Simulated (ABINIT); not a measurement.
The system is InP.

```
In P
1.0
     4.16811    0.00000    0.00000
    -2.08406    3.60969    0.00000
     0.00000    0.00000    6.83999
In P
2 2
Direct
  0.33333 0.66667 0.00020
  0.66667 0.33333 0.50020
  0.33333 0.66667 0.37480
  0.66667 0.33333 0.87480
```

Measurements of this composition are mostly on another form, of space group No. 216.

Program: ABINIT 10.8.3 (patched build). Alike in all runs: no spin polarisation; cell as given; smearing fermi-dirac 0.05 eV. Hardware: 1 thread of Arm Neoverse V1 (shared host).

Q: Order these runs on this cell by their wall time, lowest first.
A. task single point; level LDA; potentials or basis JTH PAW LDA v2.0; k mesh 9 × 9 × 5; cutoff (eV) 544; fine-grid cutoff 1088.46 eV; mesh quality not flagged
B. task single point; level PBEsol; potentials or basis JTH PAW PBE v2.0; k mesh 4 × 4 × 2; cutoff (eV) 599; fine-grid cutoff 1197.3 eV; mesh quality coarse
C. task band structure; level RPBE; potentials or basis JTH PAW PBE v2.0; k mesh 7 × 7 × 4; cutoff (eV) 599; fine-grid cutoff 1197.3 eV; mesh quality not flagged

A: B (33 s), A (84 s), C (210 s).

Caveats: some runs use coarse meshes.
